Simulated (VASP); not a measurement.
# Si2N2O (Cmc2_1) in VASP: Born charges and dielectric tensor with LDA

Aim: the Born charges and dielectric tensor of Si2N2O with LDA.

Program: VASP 6.6.1. These are calculated values, not measurements. Logs are shortened: lines on timing, memory, paths and dates and some standing lists are left out, and cuts for length are marked.

### 1 The structure

The structure is orthorhombic, space group Cmc2_1 (No. 36). The conventional cell has a = 8.867 Å, b = 5.487 Å, c = 4.835 Å, α = 90.00°, β = 90.00°, γ = 90.00°. Si (site symmetry 1) is surrounded by 1 O at 1.62 Å and 3 N at 1.71 to 1.72 Å. N (site symmetry 1) has 3 Si at 1.71 to 1.72 Å as nearest neighbours. Around O (site symmetry m) lie 2 Si at 1.62 Å.

The cell comes from a database or a generator and needn't be the stable form of this composition.

### 2 Born charges and dielectric tensor, LDA

Contents of INCAR:

```
SYSTEM = Si2N2O
PREC = Accurate ; ENCUT = 600
EDIFF = 1E-8 ; ISMEAR = 0
SIGMA = 0.02 ; LREAL = .False.
LASPH = .True. ; NELM = 80
ALGO = Normal ; ISIF = 2
LWAVE = .False. ; LCHARG = .False.
LEPSILON = .True. ; IBRION = 8
NSW = 1
```

Contents of KPOINTS:

```
regular mesh
0
Gamma
  6 6 6
  0 0 0
```

Contents of POSCAR:

```
Si2N2O
1.0
    4.4334200000     -2.7435300000      0.0000000000
    4.4334200000      2.7435300000      0.0000000000
    0.0000000000      0.0000000000      4.8352400000
Si N O
4 4 2
Direct
    0.0264300000      0.3274900000      0.2709600000
    0.9735700000      0.6725100000      0.7709600000
    0.3274900000      0.0264300000      0.7709600000
    0.6725100000      0.9735700000      0.2709600000
    0.0950700000      0.3427100000      0.6158200000
    0.9049300000      0.6572900000      0.1158200000
    0.3427100000      0.0950700000      0.1158200000
    0.6572900000      0.9049300000      0.6158200000
    0.7908800000      0.2091200000      0.2191700000
    0.2091200000      0.7908800000      0.7191700000
```

Potentials or basis: VASP PAW LDA potentials, release 64 (Si, N, O).

Started as:

```
$ cat potpaw_LDA.64/Si/POTCAR potpaw_LDA.64/N/POTCAR potpaw_LDA.64/O/POTCAR > POTCAR
$ mpirun -np 1 vasp_std > vasp.out
```

OUTCAR:

```text
SYSTEM = Si2N2O
   PREC = Accurate
   ENCUT = 600
   EDIFF = 1E-8
   ISMEAR = 0
   LREAL = .False.
   LASPH = .True.
   NELM = 80
   ISIF = 2
   LEPSILON = .True.
   IBRION = 8
   NSW = 1

 ion  position               nearest neighbor table
   1  0.026  0.327  0.271-   9 1.62   5 1.71   6 1.72   7 1.72   3 2.93   3 2.93   2 2.95   2 2.95
                             4 3.03   4 3.03   4 3.14
   2  0.974  0.673  0.771-  10 1.62   6 1.71   5 1.72   8 1.72   4 2.93   4 2.93   1 2.95   1 2.95
                             3 3.03   3 3.03   3 3.14
   3  0.327  0.026  0.771-  10 1.62   7 1.71   8 1.72   5 1.72   1 2.93   1 2.93   4 2.95   4 2.95
                             2 3.03   2 3.03   2 3.14
   4  0.673  0.974  0.271-   9 1.62   8 1.71   7 1.72   6 1.72   2 2.93   2 2.93   3 2.95   3 2.95
                             1 3.03   1 3.03   1 3.14
   5  0.095  0.343  0.616-   1 1.71   2 1.72   3 1.72
   6  0.905  0.657  0.116-   2 1.71   1 1.72   4 1.72
   7  0.343  0.095  0.116-   3 1.71   4 1.72   1 1.72
   8  0.657  0.905  0.616-   4 1.71   3 1.72   2 1.72
   9  0.791  0.209  0.219-   1 1.62   4 1.62
  10  0.209  0.791  0.719-   2 1.62   3 1.62

  LATTYP: Found a base centered orthorhombic cell.
[... 1188 lines left out ...]
  3X    -1.088619    0.406742   -0.478276    8.478724   -1.570633    0.219675  -40.233079   -0.468993   -1.954384    1.725824   -1.480114   -0.709125    2.527709    2.891219   -1.438633   -1.312844    0.557463    1.029570    4.011340   -0.257500    3.365488    5.169768   -4.621146   -3.711966   -0.235257    0.161863    0.434745   20.956434    4.381098    3.242905
  3Y    -0.412997    1.733351   -2.226278    1.563372    7.396514    0.302531   -0.465755  -35.519648   -1.180575   -1.474019   -1.163410    2.080520    2.454533   12.312459   -4.621110   -0.414256   -1.880387    0.457381   -0.161704    4.563804    1.175139   -6.194175   10.346349    3.797295    1.554785   -0.004955   -0.231362    3.550216    2.215923    0.446458
  3Z    -0.473822    2.226731    6.515934   -0.215026    0.302759   -3.032363   -1.960198   -1.182878  -37.477666    0.703176   -2.083589    6.234965   -1.160033   -5.858163    5.057191   -0.474140   -0.006550    0.451494    3.339449    1.191643   15.230323   -3.628084    5.215233    5.137089   -0.298208   -0.156986   -1.247062    4.166885    0.351800    3.130096
  4X     8.478724   -1.570633   -0.219675   -1.088619    0.406742    0.478276    1.725824   -1.480114    0.709125  -40.233079   -0.468993    1.954384   -1.312844    0.557463   -1.029570    2.527709    2.891219    1.438633    5.169768   -4.621146    3.711966    4.011340   -0.257500   -3.365488   20.956434    4.381098   -3.242905   -0.235257    0.161863   -0.434745
  4Y     1.563372    7.396514   -0.302531   -0.412997    1.733351    2.226278   -1.474019   -1.163410   -2.080520   -0.465755  -35.519648    1.180575   -0.414256   -1.880387   -0.457381    2.454533   12.312459    4.621110   -6.194175   10.346349   -3.797295   -0.161704    4.563804   -1.175139    3.550216    2.215923   -0.446458    1.554785   -0.004955    0.231362
  4Z     0.215026   -0.302759   -3.032363    0.473822   -2.226731    6.515934   -0.703176    2.083589    6.234965    1.960198    1.182878  -37.477666    0.474140    0.006550    0.451494    1.160033    5.858163    5.057191    3.628084   -5.215233    5.137089   -3.339449   -1.191643   15.230323   -4.166885   -0.351800    3.130096    0.298208    0.156986   -1.247062
  5X     4.005067    0.163996    3.331431    5.163743    6.196867    3.637624    2.534471    2.454998   -1.151330   -1.305032   -0.413486    0.465028  -16.278984  -11.913168   -7.915343   -0.110459    0.721667   -0.524430   -0.567847    0.052963    0.652315   -0.121025   -0.097214    0.013782    1.768757   -0.136960    1.430863    4.911309    2.970338    0.060059
  5Y     0.249259    4.573380   -1.188458    4.613839   10.355538    5.212451    2.900232   12.313357   -5.864798    0.564806   -1.879013    0.014910  -11.913646  -34.670994    2.736129    0.720043    0.792671   -0.878543   -0.051678    1.125500    0.925833    0.096149    6.462585   -0.351949   -0.484971   -0.450422   -0.321486    3.305968    1.377400   -0.284087
  5Z     3.349818   -1.174297   15.206160    3.697907    3.797418    5.162296   -1.422951   -4.620407    5.081075   -1.013298   -0.458631    0.427633   -7.906986    2.737011  -35.377995    0.531693    0.880370    3.772975    0.642852   -0.925188    5.056788   -0.022978   -0.350123   -0.141316    1.562461    0.037133    1.309997    0.581481    0.076713   -0.497614
  6X     5.163743    6.196867   -3.637624    4.005067    0.163996   -3.331431   -1.305032   -0.413486   -0.465028    2.534471    2.454998    1.151330   -0.110459    0.721667    0.524430  -16.278984  -11.913168    7.915343   -0.121025   -0.097214   -0.013782   -0.567847    0.052963   -0.652315    4.911309    2.970338   -0.060059    1.768757   -0.136960   -1.430863
  6Y     4.613839   10.355538   -5.212451    0.249259    4.573380    1.188458    0.564806   -1.879013   -0.014910    2.900232   12.313357    5.864798    0.720043    0.792671    0.878543  -11.913646  -34.670994   -2.736129    0.096149    6.462585    0.351949   -0.051678    1.125500   -0.925833    3.305968    1.377400    0.284087   -0.484971   -0.450422    0.321486
  6Z    -3.697907   -3.797418    5.162296   -3.349818    1.174297   15.206160    1.013298    0.458631    0.427633    1.422951    4.620407    5.081075   -0.531693   -0.880370    3.772975    7.906986   -2.737011  -35.377995    0.022978    0.350123   -0.141316   -0.642852    0.925188    5.056788   -0.581481   -0.076713   -0.497614   -1.562461   -0.037133    1.309997
  7X     2.534471   -2.454998   -1.151330   -1.305032    0.413486    0.465028    4.005067   -0.163996    3.331431    5.163743   -6.196867    3.637624   -0.567847   -0.052963    0.652315   -0.121025    0.097214    0.013782  -16.278984   11.913168   -7.915343   -0.110459   -0.721667   -0.524430    4.911309   -2.970338    0.060059    1.768757    0.136960    1.430863
  7Y    -2.900232   12.313357    5.864798   -0.564806   -1.879013   -0.014910   -0.249259    4.573380    1.188458   -4.613839   10.355538   -5.212451    0.051678    1.125500   -0.925833   -0.096149    6.462585    0.351949   11.913646  -34.670994   -2.736129   -0.720043    0.792671    0.878543   -3.305968    1.377400    0.284087    0.484971   -0.450422    0.321486
  7Z    -1.422951    4.620407    5.081075   -1.013298    0.458631    0.427633    3.349818    1.174297   15.206160    3.697907   -3.797418    5.162296    0.642852    0.925188    5.056788   -0.022978    0.350123   -0.141316   -7.906986   -2.737011  -35.377995    0.531693   -0.880370    3.772975    0.581481   -0.076713   -0.497614    1.562461   -0.037133    1.309997
  8X    -1.305032    0.413486   -0.465028    2.534471   -2.454998    1.151330    5.163743   -6.196867   -3.637624    4.005067   -0.163996   -3.331431   -0.121025    0.097214   -0.013782   -0.567847   -0.052963   -0.652315   -0.110459   -0.721667    0.524430  -16.278984   11.913168    7.915343    1.768757    0.136960   -1.430863    4.911309   -2.970338   -0.060059
  8Y    -0.564806   -1.879013    0.014910   -2.900232   12.313357   -5.864798   -4.613839   10.355538    5.212451   -0.249259    4.573380   -1.188458   -0.096149    6.462585   -0.351949    0.051678    1.125500    0.925833   -0.720043    0.792671   -0.878543   11.913646  -34.670994    2.736129    0.484971   -0.450422   -0.321486   -3.305968    1.377400   -0.284087
  8Z     1.013298   -0.458631    0.427633    1.422951   -4.620407    5.081075   -3.697907    3.797418    5.162296   -3.349818   -1.174297   15.206160    0.022978   -0.350123   -0.141316   -0.642852   -0.925188    5.056788   -0.531693    0.880370    3.772975    7.906986    2.737011  -35.377995   -1.562461    0.037133    1.309997   -0.581481    0.076713   -0.497614
  9X    20.953699   -3.550169    4.166405   -0.239750   -1.555278    0.298831   -0.239750    1.555278   -0.298831   20.953699    3.550169   -4.166405    1.765793   -0.483891    1.561430    4.908010    3.306247   -0.580312    4.908010   -3.306247    0.580312    1.765793    0.483891   -1.561430  -55.239416    0.000000    0.000000    0.463912    0.000000    0.000000
  9Y    -4.355600    2.205992   -0.360494   -0.132105   -0.015428   -0.149409    0.132105   -0.015428   -0.149409    4.355600    2.205992   -0.360494   -0.132453   -0.439823    0.038859    2.974811    1.389059   -0.079030   -2.974811    1.389059   -0.079030    0.132453   -0.439823    0.038859    0.000000   -6.495367    1.265055    0.000000    0.215769   -0.164906
  9Z     3.227940   -0.437425    3.130783   -0.452103   -0.223930   -1.248732    0.452103   -0.223930   -1.248732   -3.227940   -0.437425    3.130783    1.424878   -0.327938    1.306921   -0.064801    0.277739   -0.496611    0.064801    0.277739   -0.496611   -1.424878   -0.327938    1.306921    0.000000    1.261227   -5.912846    0.000000    0.161881    0.528124
 10X    -0.239750   -1.555278   -0.298831   20.953699   -3.550169   -4.166405   20.953699    3.550169    4.166405   -0.239750    1.555278    0.298831    4.908010    3.306247    0.580312    1.765793   -0.483891   -1.561430    1.765793    0.483891    1.561430    4.908010   -3.306247   -0.580312    0.463912    0.000000    0.000000  -55.239416    0.000000    0.000000
 10Y    -0.132105   -0.015428    0.149409   -4.355600    2.205992    0.360494    4.355600    2.205992    0.360494    0.132105   -0.015428    0.149409    2.974811    1.389059    0.079030   -0.132453   -0.439823   -0.038859    0.132453   -0.439823   -0.038859   -2.974811    1.389059    0.079030    0.000000    0.215769    0.164906    0.000000   -6.495367   -1.265055
 10Z     0.452103    0.223930   -1.248732   -3.227940    0.437425    3.130783    3.227940    0.437425    3.130783   -0.452103    0.223930   -1.248732    0.064801   -0.277739   -0.496611   -1.424878    0.327938    1.306921    1.424878    0.327938    1.306921   -0.064801   -0.277739   -0.496611    0.000000   -0.161881    0.528124    0.000000   -1.261227   -5.912846

 Eigenvectors and eigenvalues of the dynamical matrix
   1 f  =   32.413134 THz   203.657726 2PiTHz 1081.185765 cm-1   134.049890 meV
   2 f  =   32.371998 THz   203.399262 2PiTHz 1079.813622 cm-1   133.879766 meV
   3 f  =   29.642736 THz   186.250806 2PiTHz  988.775255 cm-1   122.592452 meV
   4 f  =   29.629966 THz   186.170570 2PiTHz  988.349294 cm-1   122.539640 meV
   5 f  =   29.485485 THz   185.262765 2PiTHz  983.529909 cm-1   121.942112 meV
   6 f  =   28.521547 THz   179.206164 2PiTHz  951.376395 cm-1   117.955586 meV
[... 19 lines left out ...]
  26 f  =    6.233498 THz    39.166220 2PiTHz  207.927096 cm-1    25.779663 meV
  27 f  =    5.283367 THz    33.196374 2PiTHz  176.234155 cm-1    21.850241 meV
  28 f/i=    0.001504 THz     0.009452 2PiTHz    0.050178 cm-1     0.006221 meV
  29 f/i=    0.002897 THz     0.018200 2PiTHz    0.096623 cm-1     0.011980 meV
  30 f/i=    0.003677 THz     0.023106 2PiTHz    0.122664 cm-1     0.015208 meV

 MACROSCOPIC STATIC DIELECTRIC TENSOR IONIC CONTRIBUTION
 ------------------------------------------------------
           2.371947     0.000000     0.000000
           0.000000     2.909770    -0.000000
           0.000000    -0.000000     3.164059
 ------------------------------------------------------

 ELASTIC MODULI CONTR FROM IONIC RELAXATION (kBar)
 Direction    XX          YY          ZZ          XY          YZ          ZX
 --------------------------------------------------------------------------------
 XX       -2418.0716   -188.4222    -23.7559      0.0000     -0.0000      0.0000
 YY        -188.4222  -2210.6407   -564.7193      0.0000     -0.0000     -0.0000
 ZZ         -23.7559   -564.7193  -2007.8996     -0.0000     -0.0000      0.0000
 XY           0.0000      0.0000     -0.0000   -627.9069      0.0000      0.0000
 YZ          -0.0000     -0.0000     -0.0000     -0.0000   -396.6100     -0.0000
 ZX           0.0000     -0.0000      0.0000      0.0000     -0.0000   -383.0718
 --------------------------------------------------------------------------------

 PIEZOELECTRIC TENSOR IONIC CONTR  for field in x, y, z        (C/m^2)
          XX          YY          ZZ          XY          YZ          ZX
  --------------------------------------------------------------------------------
  x    -0.00000    -0.00000    -0.00000     0.00000     0.00000    -0.36767
  y     0.00000     0.00000    -0.00000    -0.00000    -0.59659    -0.00000
  z    -0.37050    -0.55460     0.80595    -0.00000    -0.00000    -0.00000
```

Wall time 56 min (1 thread of Intel Xeon 6975P-C (Granite Rapids), shared host); peak memory 1.1 GiB.

What came out:

- Band gap on the k mesh: 4.99 eV, direct
- Electronic dielectric tensor (diagonal): 3.15, 3.40, 3.54
- Born charges (mean of the diagonal): Si +3.31; N -2.33; O -1.98 e
- Highest phonon frequency at Γ, LO-TO splitting left out: 1081 cm⁻¹

Phonon frequencies in cm⁻¹ (negative: imaginary):
| q point | frequencies |
| --- | --- |
| (0.000, 0.000, 0.000) | 0 0 0 176 208 241 268 310 357 394 420 421 442 476 502 617 645 672 721 727 895 903 917 929 951 984 988 989 1080 1081 |

Electronic dielectric tensor:
```
3.15 0.00 0.00
0.00 3.40 0.00
0.00 0.00 3.54
```

Born effective charge tensors (e):
atom 1, Si
```
 3.28  0.02  0.03
 0.37  3.27 -0.02
-0.11  0.00  3.40
```
atom 2, Si
```
 3.28  0.02 -0.03
 0.37  3.27  0.02
 0.11  0.00  3.40
```
atom 3, Si
```
 3.28 -0.02  0.03
-0.37  3.27  0.02
-0.11  0.00  3.40
```
atom 4, Si
```
 3.28 -0.02 -0.03
-0.37  3.27 -0.02
 0.11  0.00  3.40
```
atom 5, N
```
-1.56 -0.49 -0.30
-0.52 -2.65  0.09
-0.23  0.13 -2.76
```
atom 6, N
```
-1.56 -0.49  0.30
-0.52 -2.65 -0.09
 0.23 -0.13 -2.76
```
atom 7, N
```
-1.56  0.49 -0.30
 0.52 -2.65 -0.09
-0.23 -0.13 -2.76
```
atom 8, N
```
-1.56  0.49  0.30
 0.52 -2.65  0.09
 0.23  0.13 -2.76
```
atom 9, O
```
-3.43  0.00  0.00
 0.00 -1.22  0.03
 0.00 -0.02 -1.28
```
atom 10, O
```
-3.43  0.00  0.00
 0.00 -1.22 -0.03
 0.00  0.02 -1.28
```

A k mesh can miss the band edges. Expect the measured gap to be larger: semilocal functionals such as LDA lack the derivative discontinuity.
